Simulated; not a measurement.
Crystal: TaO2.

```
Ta O
1.0
     5.00715    0.00000    0.00000
     0.00000    5.00715    0.00000
     0.00000    0.00000    2.87610
Ta O
2 4
Cartesian
  2.5036 2.5036 0.0000
  0.0000 0.0000 1.4381
  3.9320 3.9320 0.0000
  1.0752 1.0752 0.0000
  1.4284 3.5787 1.4381
  3.5787 1.4284 1.4381
```

The cell comes from a database or a generator and needn't be the stable form of this composition.

* Program: an electronic-structure code
* Task: single point
* Functional: PBEsol
* Potentials or basis: built-in PAW
* Cutoff: 420 eV (not typed: the program's choice for these potentials)
* k mesh: 6 × 6 × 9
* Occupations: fermi-dirac, width 0.05 eV
* Spin: no spin polarisation

On this cell: pressure -8.4 GPa; largest force 0.336 eV/Å; band gap on the k mesh none (metal or under the smearing width).

The same run follows on a disturbed copy (atoms moved at random, drawn with an rms of 0.05 Å):

```xyz
6
Lattice="5.0071 0.0000 0.0000 0.0000 5.0071 0.0000 0.0000 0.0000 2.8761" Properties=species:S:1:pos:R:3 pbc="T T T"
Ta    2.4593    2.5022   -0.0015
Ta    0.0376    0.0250    1.4461
O     3.9335    3.9021   -0.0195
O     1.1010    1.1115   -0.0408
O     1.4004    3.6048    1.4604
O     3.5663    1.3993    1.4027
```

**Question.** What does the disturbed cell give?

**Answer.** The energy (extrapolated to zero smearing) moves by +26.6 meV/atom; pressure -8.0 GPa; largest force 1.738 eV/Å; band gap on the k mesh none (metal or under the smearing width).

Forces on the atoms (eV/Å):
```
Ta   1.644  0.500  0.090
Ta  -1.618 -0.593 -0.228
O    0.527  0.692  0.013
O   -0.741 -0.666  0.240
O    0.586 -0.485 -0.317
O   -0.398  0.553  0.202
```

Stress tensor (GPa, compression positive):
```
-7.46  0.54  1.31
 0.54 -7.44 -0.27
 1.31 -0.27 -9.22
```

Caveats: the PAW data sets come from PBE, with cores solved anew for the run's functional, which leaves a small shift of forces and pressure.

Run times: of two timed runs behind this (PBEsol single point; inputs of 6 atoms), the shorter took 6.1 s of wall time and the longer 31 s, on one thread of Intel Xeon at 2.3 GHz. Launch command: `dft run input.yaml --threads 1 --pin off --max-ram 3584MiB --backend cpu --events-out ev --progress --plain --runs-dir out`. The hosts were shared with other jobs. The program was a development build.
